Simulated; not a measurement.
NiS:

```xyz
4
Lattice="3.4250 0.0000 0.0000 -1.7125 2.9661 0.0000 0.0000 0.0000 5.3400" Properties=species:S:1:pos:R:3 pbc="T T T"
Ni    0.0000    0.0000    2.6700
Ni    0.0000    0.0000    0.0000
S     1.7125    0.9887    4.0050
S     0.0000    1.9774    1.3350
```

```yaml
Program: an electronic-structure code
Task: single point
Functional: PBE
Potentials_or_basis: all-electron LAPW, scalar-relativistic
Cutoff: 267 eV (chosen from the basis error)
Basis_error_allowed: 0.001 eV/atom
k_mesh: 9 × 9 × 5
Occupations: fermi-dirac, width 0.05 eV
Spin: collinear spin, ferromagnetic start
Starting_moments: "[1.0, 1.0, 0.0, 0.0] μB"
```

On this cell: pressure -1.6 GPa; largest force under 0.003 eV/Å; net moment 0.00 μB per cell; band gap on the k mesh none (metal or under the smearing width).

The same run follows on a disturbed copy (atoms moved at random, drawn with an rms of 0.05 Å):

```xyz
4
Lattice="3.4250 0.0000 0.0000 -1.7125 2.9661 0.0000 0.0000 0.0000 5.3400" Properties=species:S:1:pos:R:3 pbc="T T T"
Ni   -0.0098   -0.0364    2.6382
Ni   -0.0080    0.0067   -0.0023
S     1.6688    0.9519    4.0203
S    -0.0181    2.0088    1.3289
```

Problem. What changes?

Solution. The energy (extrapolated to zero smearing) moves by +3.6 meV/atom; pressure -1.4 GPa; largest force 0.253 eV/Å; net moment 0.00 μB per cell; band gap on the k mesh none (metal or under the smearing width).

Forces on the atoms (eV/Å):
```
Ni  -0.063  0.086  0.203
Ni  -0.093 -0.006 -0.070
S    0.146  0.150 -0.142
S    0.010 -0.230  0.010
```

Stress tensor (GPa, compression positive):
```
-0.24 -0.04 -0.14
-0.04 -0.15 -0.04
-0.14 -0.04 -3.92
```

Caveats: the starting moments weren't kept.

Of two timed runs behind this (PBE single point; inputs of 4 atoms), the shorter needed 30 s of wall time and the longer 5.1 min, on 4 threads of Intel Xeon at 2.5 GHz (Skylake/Cascade Lake). Launch command: `dft run input.yaml --threads 4 --pin off --max-ram 12288MiB --backend cpu --events-out ev --progress --plain --runs-dir out`. The hosts were shared, and the program was a development build.
